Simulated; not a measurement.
# AlP (F-43m): further runs

The runs below take AlP through single point, with PBEsol.

All numbers are computed with an electronic-structure code; they aren't measurements. Logs are shortened: lines on timing, memory, paths and dates and some standing lists are left out, and cuts for length are marked.

## (1) The crystal as given

It takes space group F-43m (No. 216, cubic). Conventional cell: a = 5.451 Å, b = 5.451 Å, c = 5.451 Å, α = 90.00°, β = 90.00°, γ = 90.00°. P (site symmetry -43m) has 4 Al at 2.36 Å as nearest neighbours. Al (site symmetry -43m) is surrounded by 4 P at 2.36 Å.

## (2) Single point, PBEsol, 19.03 Å³/atom (volume scaled by 0.94)

Input file input.yaml:

```yaml
crystal:
  lattice:
    - [0.0, 2.6698619393, 2.6698619393]
    - [2.6698619393, 0.0, 2.6698619393]
    - [2.6698619393, 2.6698619393, 0.0]
  atoms:
    - { symbol: P, position: [0.75, 0.75, 0.75] }
    - { symbol: Al, position: [0.0, 0.0, 0.0] }
kpoints:
  mp_grid: { grid: [8, 8, 8] }
scf:
  occupations: { method: fermi_dirac, width: 0.05 }
hamiltonian:
  xc: pbesol
  pseudopotentials: { kind: all_electron, lapw: { basis_error: 0.0005 } }
output:
  forces: true
  stress: true
  eigenvalues: true
```

Potentials or basis: all-electron LAPW, scalar-relativistic.

On the command line:

```
$ dft run input.yaml --threads 1 --pin off --max-ram 3072MiB --backend cpu --events-out ev --progress --plain --runs-dir out
```

Standard output:

```text
Warning: RAYON_NUM_THREADS=1 ignored (pool sized by the plan → 1); use --threads N
LAPW: plane waves up to 8.183 Å⁻¹, error target 5.0e-4 eV per atom; small_component_spin mean_spin; Al in spheres of 1.184 Å, 11 of its electrons in bands, Dirac shells []; P in spheres of 1.128 Å, 13 of its electrons in bands, Dirac shells [] (how accurate: hamiltonian.pseudopotentials.lapw.basis_error, Limitations)
Engine: dft, x86_64-unknown-linux-gnu
Pseudopotentials: kind: all_electron
Pseudopotential: P, LAPW, valence charge 13, lapw/all_electron/scalar/gaussian/P, Koelling and Harmon's equation, gaussian nucleus
Pseudopotential: Al, LAPW, valence charge 11, lapw/all_electron/scalar/gaussian/Al, Koelling and Harmon's equation, gaussian nucleus
Functional definition: PBEsol
  exchange = pbesol_x
  correlation = pbesol_c
Crystal: 2 atoms, lattice volume = 38.062 Å³
Basis set: ecut = 255.14648389397377 eV, 339 PW (Γ), exchange–correlation at level 2
Bands: 16, of which v1, the nominal top of the filled ones, is band 12 counted from 1 (11 counted from 0)
Symmetry: 24 space group operations
Space group: F-43m (ITA 216), of the structure as read, at distance tolerance 3.4e-5 Å
k-points: 29 of 512 (time reversal used)
Non-local potential: P, projectors of the file, none
Non-local potential: Al, projectors of the file, none
Initial density: superposition of atomic densities (chi_scale 0.1, normalization cell, long waves kept (reshape's long-wave potential 0.00 eV rms))
Initial wavefunctions: plane waves of lowest kinetic energy (no species holds an atomic orbital)
Functional: x = pbesol(κ = 0.804, μ = 0.12345679012345678), c = pbesol(β = 0.046)
iter 1 solved again at ethr=5.02e-3 eV; its pass at ethr=1.00e-1 eV (dr2=1.21e0 eV) is discarded
SCF iter   1: F=—  HF=-15889.400958 eV  |F-HF|=—  |Δ(HF+E_count)|=         —  Δρ=4.73e-2  dr2=1.21e0  ethr=5.02e-3  ⟨swp⟩=2.0  Hψ=3369  notcnv=0
preconditioner: auto → none  [insulator: Δε(μ)=2.041 eV  Ē_g=10.552 eV  σ=0.050 eV  W_gap=1.00  n_scr=14 (ndim 8)  ℏωp=17.0 eV  f_vac=0.000  D(μ)=0.00/eV (n_scr^D=0)  ε∞_Penn≈3.6]
iter 2 solved again at ethr=3.05e-4 eV; its pass at ethr=5.02e-3 eV (dr2=7.33e-2 eV) is discarded
SCF iter   2: F=—  HF=-15889.034055 eV  |F-HF|=—  |Δ(HF+E_count)|=   3.67e-1  Δρ=1.58e-2  dr2=7.28e-2  ethr=3.05e-4  ⟨swp⟩=2.0  Hψ=2357  notcnv=0
SCF iter   3: F=—  HF=-15889.017560 eV  |F-HF|=—  |Δ(HF+E_count)|=         —  Δρ=5.68e-3  dr2=9.81e-3  ethr=3.03e-4  ⟨swp⟩=2.0  Hψ=1305  notcnv=0
the basis was enlarged: its passes take 446.6 KiB over the memory plan, 1 of 1 planned eigensolver slots
SCF iter   4: F=—  HF=-15889.016318 eV  |F-HF|=—  |Δ(HF+E_count)|=   1.24e-3  Δρ=4.84e-4  dr2=4.82e-5  ethr=4.09e-5  ⟨swp⟩=2.0  Hψ=1190  notcnv=0
SCF iter   5: F=—  HF=-15889.016335 eV  |F-HF|=—  |Δ(HF+E_count)|=   1.65e-5  Δρ=6.29e-5  dr2=8.68e-7  ethr=2.01e-7  ⟨swp⟩=2.9  Hψ=1255  notcnv=0
SCF iter   6: F=-15889.016335 eV  HF=-15889.016335 eV  |F-HF|=3.72e-8  |Δ(HF+E_count)|=   2.56e-7  Δρ=1.25e-5  dr2=3.40e-8  ethr=3.62e-9  ⟨swp⟩=2.9  Hψ=1242  notcnv=0
SCF 1 converged in 6 iterations: F = -15889.016335 eV  dr2 = 3.40e-8
SCF converged after 6 iterations
Free energy (F): -15889.016335 eV
Harris-Foulkes:  -15889.016335 eV  (|F-HF|=3.72e-8)
Internal energy: -15889.016335 eV  (E = F + TS)
E sigma→0 (E₀):  -15889.016335 eV
Entropy (-TS):   -0.000000 eV (-0.000 meV/atom)
Fermi energy:    7.645077 eV
--- Per-component energies (eV) ---
  E_band       = -1489.979704
  E_kinetic    = 15937.128960
  E_xc         = -1110.511406
  E_electrostatic = -30715.633889  (all electrons and nuclei)
  E_smearing   = -0.000000  (= −TS)
  E_closure    = 0.000000  (closes the sum)
  E_atoms      = -15878.092778  (free atoms, spherical and without spin; not in F)
  Σ components = -15889.016335   (vs F -15889.016335, Δ=0.00e0)
  Basis errors (estimates in eV, not in F): energy 2.4e-4 per atom: plane waves 2.2e-4 (1.3e-4 summed), levels above the bands 1.7e-59, relativity 5.4e-9, radial functions 2.0e-5, core shells 5.1e-14; eigenvalues (radial functions only) 7.0e-7; not estimated: angular momenta, meshes, grids; target (lapw.basis_error) 5.0e-4; muffin-tin radii Al 1.184 Å, P 1.128 Å
--- Forces (eV/Å), atoms counted from 1 ---
  atom   1  P      0.00000000     0.00000000    -0.00000000
  atom   2  Al    -0.00000000     0.00000000     0.00000000
  max |Σ_I F_I| component: 3.24e-17 eV/Å
--- Stress (GPa, compression-positive) ---
        7.221507       0.000000       0.000000
        0.000000       7.221507       0.000000
        0.000000       0.000000       7.221507
  P = ⅓ Tr σ = 7.2215 GPa (72.215 kbar)
--- Band table (eV; the first three rows and the last of 29) ---
  k-point 0: bands = ["-159.3604", "-110.0837", "-110.0837", "-110.0837", "-94.9391", "-56.6166", "-56.6166", "-56.6166", "-4.9420", "6.9846", "6.9846", "6.9846", "10.7466", "11.5756", "11.5756", "11.5756"]
  k-point 1: bands = ["-159.3604", "-110.0837", "-110.0837", "-110.0837", "-94.9391", "-56.6166", "-56.6166", "-56.6166", "-4.7549", "5.7170", "6.8252", "6.8252", "10.9658", "11.8786", "11.8786", "12.3157"]
  k-point 2: bands = ["-159.3604", "-110.0837", "-110.0837", "-110.0837", "-94.9391", "-56.6168", "-56.6166", "-56.6166", "-4.2248", "3.6505", "6.5126", "6.5126", "10.4861", "12.1647", "12.1647", "14.2570"]
  k-point 28: bands = ["-159.3604", "-110.0837", "-110.0837", "-110.0837", "-94.9391", "-56.6170", "-56.6169", "-56.6168", "-2.2701", "1.8679", "3.5028", "3.8934", "11.2128", "13.0586", "13.2037", "13.4970"]
```

Run time: 5.6 s. Hardware: 1 thread of Intel Xeon Platinum 8375C at 2.90GHz (Ice Lake), shared host; peak memory 0.28 GiB.

Results:

```
Free energy            : -15889.0163 eV
Pressure               : 7.2 GPa
Band gap on the k mesh : 1.30 eV, indirect (least direct gap 3.57 eV)
```

## (3) Single point, PBEsol, 19.44 Å³/atom (volume scaled by 0.96)

Changes to input.yaml since step 2:

```diff
@@ -2,5 +2,5 @@
   lattice:
-    - [0.0, 2.6698619393, 2.6698619393]
-    - [2.6698619393, 0.0, 2.6698619393]
-    - [2.6698619393, 2.6698619393, 0.0]
+    - [0.0, 2.6886644034, 2.6886644034]
+    - [2.6886644034, 0.0, 2.6886644034]
+    - [2.6886644034, 2.6886644034, 0.0]
   atoms:
```

Potentials or basis: all-electron LAPW, scalar-relativistic.

On the command line:

```
$ dft run input.yaml --threads 1 --pin off --max-ram 3072MiB --backend cpu --events-out ev --progress --plain --runs-dir out
```

Run time: 5.1 s. Hardware: 1 thread of Intel Xeon Platinum 8375C at 2.90GHz (Ice Lake), shared host; peak memory 0.28 GiB.

Results (log left out):

| Property | Result |
| --- | --- |
| Free energy | -15889.0468 eV |
| Pressure | 4.9 GPa |
| Band gap on the k mesh | 1.35 eV, indirect (least direct gap 3.57 eV) |

## (4) Single point, PBEsol, 19.84 Å³/atom (volume scaled by 0.98)

Changes to input.yaml since step 3:

```diff
@@ -2,5 +2,5 @@
   lattice:
-    - [0.0, 2.6886644034, 2.6886644034]
-    - [2.6886644034, 0.0, 2.6886644034]
-    - [2.6886644034, 2.6886644034, 0.0]
+    - [0.0, 2.7072075025, 2.7072075025]
+    - [2.7072075025, 0.0, 2.7072075025]
+    - [2.7072075025, 2.7072075025, 0.0]
   atoms:
```

On the command line:

```
$ dft run input.yaml --threads 1 --pin off --max-ram 3072MiB --backend cpu --events-out ev --progress --plain --runs-dir out
```

Wall time 4.7 s (1 thread of Intel Xeon Platinum 8375C at 2.90GHz (Ice Lake), shared host); peak memory 0.28 GiB.

It converged, with:

```
Free energy            : -15889.0662 eV
Pressure               : 2.8 GPa
Band gap on the k mesh : 1.39 eV, indirect (least direct gap 3.41 eV)
```

## (5) Single point, PBEsol, 20.25 Å³/atom

Changes to input.yaml since step 4:

```diff
@@ -2,5 +2,5 @@
   lattice:
-    - [0.0, 2.7072075025, 2.7072075025]
-    - [2.7072075025, 0.0, 2.7072075025]
-    - [2.7072075025, 2.7072075025, 0.0]
+    - [0.0, 2.7255, 2.7255]
+    - [2.7255, 0.0, 2.7255]
+    - [2.7255, 2.7255, 0.0]
   atoms:
```

On the command line:

```
$ dft run input.yaml --threads 1 --pin off --max-ram 3072MiB --backend cpu --events-out ev --progress --plain --runs-dir out
```

Wall time 4.5 s (1 thread of Intel Xeon Platinum 8375C at 2.90GHz (Ice Lake), shared host); peak memory 0.28 GiB.

It converged, with:

```yaml
Free_energy: -15889.0754 eV
Pressure: 0.9 GPa
Band_gap_on_the_k_mesh: 1.43 eV, indirect (least direct gap 3.24 eV)
```

## (6) Single point, PBEsol, 20.65 Å³/atom (volume scaled by 1.02)

Changes to input.yaml since step 5:

```diff
@@ -2,5 +2,5 @@
   lattice:
-    - [0.0, 2.7255, 2.7255]
-    - [2.7255, 0.0, 2.7255]
-    - [2.7255, 2.7255, 0.0]
+    - [0.0, 2.7435501949, 2.7435501949]
+    - [2.7435501949, 0.0, 2.7435501949]
+    - [2.7435501949, 2.7435501949, 0.0]
   atoms:
```

Potentials or basis: all-electron LAPW, scalar-relativistic.

On the command line:

```
$ dft run input.yaml --threads 1 --pin off --max-ram 3072MiB --backend cpu --events-out ev --progress --plain --runs-dir out
```

Run time: 4.7 s. Hardware: 1 thread of Intel Xeon Platinum 8375C at 2.90GHz (Ice Lake), shared host; peak memory 0.28 GiB.

Results (log left out):

| Item | Value |
| --- | --- |
| Free energy | -15889.0755 eV |
| Pressure | -0.8 GPa |
| Band gap on the k mesh | 1.47 eV, indirect (least direct gap 3.07 eV) |

## (7) Single point, PBEsol, 21.06 Å³/atom (volume scaled by 1.04)

Changes to input.yaml since step 6:

```diff
@@ -2,5 +2,5 @@
   lattice:
-    - [0.0, 2.7435501949, 2.7435501949]
-    - [2.7435501949, 0.0, 2.7435501949]
-    - [2.7435501949, 2.7435501949, 0.0]
+    - [0.0, 2.7613659551, 2.7613659551]
+    - [2.7613659551, 0.0, 2.7613659551]
+    - [2.7613659551, 2.7613659551, 0.0]
   atoms:
```

On the command line:

```
$ dft run input.yaml --threads 1 --pin off --max-ram 3072MiB --backend cpu --events-out ev --progress --plain --runs-dir out
```

Run time: 4.8 s. Hardware: 1 thread of Intel Xeon Platinum 8375C at 2.90GHz (Ice Lake), shared host; peak memory 0.28 GiB.

It converged, with:

| Quantity | Value |
| --- | --- |
| Free energy | -15889.0673 eV |
| Pressure | -2.4 GPa |
| Band gap on the k mesh | 1.51 eV, indirect (least direct gap 2.91 eV) |

## (8) Single point, PBEsol, 21.46 Å³/atom (volume scaled by 1.06)

Changes to input.yaml since step 7:

```diff
@@ -2,5 +2,5 @@
   lattice:
-    - [0.0, 2.7613659551, 2.7613659551]
-    - [2.7613659551, 0.0, 2.7613659551]
-    - [2.7613659551, 2.7613659551, 0.0]
+    - [0.0, 2.7789547475, 2.7789547475]
+    - [2.7789547475, 0.0, 2.7789547475]
+    - [2.7789547475, 2.7789547475, 0.0]
   atoms:
```

On the command line:

```
$ dft run input.yaml --threads 1 --pin off --max-ram 3072MiB --backend cpu --events-out ev --progress --plain --runs-dir out
```

It took 4.8 s on 1 thread of Intel Xeon Platinum 8375C at 2.90GHz (Ice Lake), shared host; peak memory 0.28 GiB.

Results (log left out):

| Item | Value |
| --- | --- |
| Free energy | -15889.0517 eV |
| Pressure | -3.8 GPa |
| Band gap on the k mesh | 1.54 eV, indirect (least direct gap 2.75 eV) |

## (9) For comparison

An earlier run on the cell as given: functional PBEsol; potentials or basis all-electron LAPW, scalar-relativistic; cutoff 218 eV (chosen from the basis error); basis error allowed 0.001 eV/atom; k mesh 8 × 8 × 8; occupations fermi-dirac, width 0.05 eV; no spin polarisation.

* Pressure: 0.9 GPa
* Band gap on the k mesh: 1.43 eV, indirect (least direct gap 3.24 eV)
* Loewdin charges: P -0.30; Al +0.35 e
